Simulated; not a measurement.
**LiBr: properties at the relaxed cell**

An exercise on one series of results from a longer session: the logs are not shown, and one member is left open.

Method: DFT PBE, scalar-relativistic, plane waves, PAW.

1 further run of the same task is left out (set aside as unsound or not needed).

## The structure to begin with

Symmetry: P6_3mc, No. 186, hexagonal system. Conventional cell: a = 4.189 Å, b = 4.189 Å, c = 6.750 Å, α = 90.00°, β = 90.00°, γ = 120.00°. Around Li (site symmetry 3m) lie 4 Br at 2.55 to 2.56 Å. Br (site symmetry 3m) is surrounded by 4 Li at 2.55 to 2.56 Å.

Structure file:

```
Li Br
1.0
     4.18915    0.00000    0.00000
    -2.09458    3.62791    0.00000
     0.00000    0.00000    6.75041
Li Br
2 2
Direct
  0.66667 0.33333 0.87706
  0.33333 0.66667 0.37706
  0.66667 0.33333 0.49794
  0.33333 0.66667 0.99794
```

It goes back to an entry of the Materials Project, which need not be the stable form.

This cell was relaxed beforehand with the same method: volume 25.65 Å³/atom, gap on the mesh 4.92 eV.

The first run:

input.yaml reads:

```yaml
crystal:
  lattice:
    - [4.1468358842, 0.0, 0.0]
    - [-2.0734179421, 3.591265221, 0.0]
    - [0.0, 0.0, 6.6822179078]
  atoms:
    - { symbol: Li, position: [0.6666666667, 0.3333333333, 0.8770560285] }
    - { symbol: Li, position: [0.3333333333, 0.6666666667, 0.3770560285] }
    - { symbol: Br, position: [0.6666666667, 0.3333333333, 0.4979419715] }
    - { symbol: Br, position: [0.3333333333, 0.6666666667, 0.9979419715] }
basis:
  ecutwfc: 420
kpoints:
  mp_grid: { grid: [6, 6, 4] }
hamiltonian:
  xc: pbe
scf:
  occupations: { method: gaussian, width: 0.02 }
output:
  forces: true
  stress: true
  eigenvalues: true
relax:
  adjacent_minimum: "off"
  f_tol: 0.01
  max_steps: 30
  cell: { stress_tol: 0.1, fix: [volume] }
```

Among the steps run: Volume × 0.97; Point at V/V0 = 1.03; Volume × 0.94; Volume × 1.06; Point at V/V0 = 0.91; Point at V/V0 = 1.10; Point at V/V0 = 0.88.

One of the session's tables, all rows but one given; the rest of the session is left out.

It belongs to the step «Fit of the equation of state». 

| volume (Å³/atom) | energy above the lowest point (meV/atom) | pressure (GPa) | gap on the mesh (eV) |
| --- | --- | --- | --- |
| 22.570 | 28.1 | 3.27 | 5.26 |
| 23.340 | 15.0 | 2.25 | 5.17 |
| 24.109 | 6.3 | 1.38 | 5.08 |
| 24.879 | 1.5 | 0.64 | 4.99 |
| 25.648 | 0.0 | 0.01 | 4.92 |
| 26.417 | ? | ? | ? |
| 27.187 | 5.0 | -0.99 | 4.77 |
| 28.213 | 13.0 | -1.51 | 4.69 |

Q: Estimate the row for volume (Å³/atom) = 26.417 from the others.

Worked estimate for «energy above the lowest point (meV/atom)». A straight line through the neighbours (25.648, 0.0) and (27.187, 5.0) gives 0.0 + (5.0 − 0.0) × (26.417 − 25.648) / (27.187 − 25.648) = 2.5; a parabola fitted to 4 rows on both sides gives 1.4.

As computed: energy above the lowest point (meV/atom): 1.3; pressure (GPa): -0.53; gap on the mesh (eV): 4.84. In «energy above the lowest point (meV/atom)» the line misses by +1.2 and the parabola by +0.1.

Wall time of the runs with 4 atoms in the input, where recorded: PBE cell relaxation, 4 s on 2 threads of Intel Xeon Platinum 8559C (Emerald Rapids); PBE fixed-volume relaxation (7 runs), 4.9 to 6.4 s each on one thread (processor not recorded). Each time covers all that its run computed. Some hosts were shared, so the times are rough. The program was a development build.
